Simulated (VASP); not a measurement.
Runs of VASP 6.6.1 on SbAs. Symmetry: R3m, No. 160, trigonal system. The conventional cell has a = 4.065 Å, b = 4.065 Å, c = 11.150 Å, α = 90.00°, β = 90.00°, γ = 120.00°. Sb (site symmetry 3m) has 3 As at 2.73 Å as nearest neighbours. As (site symmetry 3m) has 3 Sb at 2.73 Å as nearest neighbours. The cell is a database's computed one.

```csv
screening parameter,gap on the mesh (eV),pressure (GPa),largest force (eV/Å)
0.3,(b),-1.8,0.37
0.1,0.48,-2.4,0.46
0.15,0.33,-2.2,0.45
0.2,0.25,-2.1,0.42
0.4,0.18,-1.4,0.32
0.6,0.20,-0.8,(a)
```

Alike in all rows: task single point; level HSE(alpha, omega); potentials or basis VASP PAW PBE potentials, release 64 (Sb, As); no spin polarisation; cell as given; k mesh 4 × 4 × 4; cutoff (eV) 520; smearing fermi-dirac 0.05 eV; the mesh is coarse, so values aren't converged.

Question: Estimate the missing entries.

Answer: (a) 0.24; (b) 0.19.

Caveats: all runs use coarse meshes; the PAW data sets were made with another functional, which shifts forces and pressure a little; spin-orbit coupling is left out, which moves the levels of the heavy elements.

A k mesh can miss the band edges, and the runs leave out spin-orbit coupling on As, Sb.

Time and hardware: 6 timed runs behind this (HSE(alpha single point; inputs of 2 atoms) took 2.3 to 3 min of wall time each (median 2.5 min), on one MPI rank of Intel Xeon Platinum 8488C (Sapphire Rapids). Launch command: `mpirun -np 1 vasp_std > vasp.out`. The hosts were shared with other jobs.
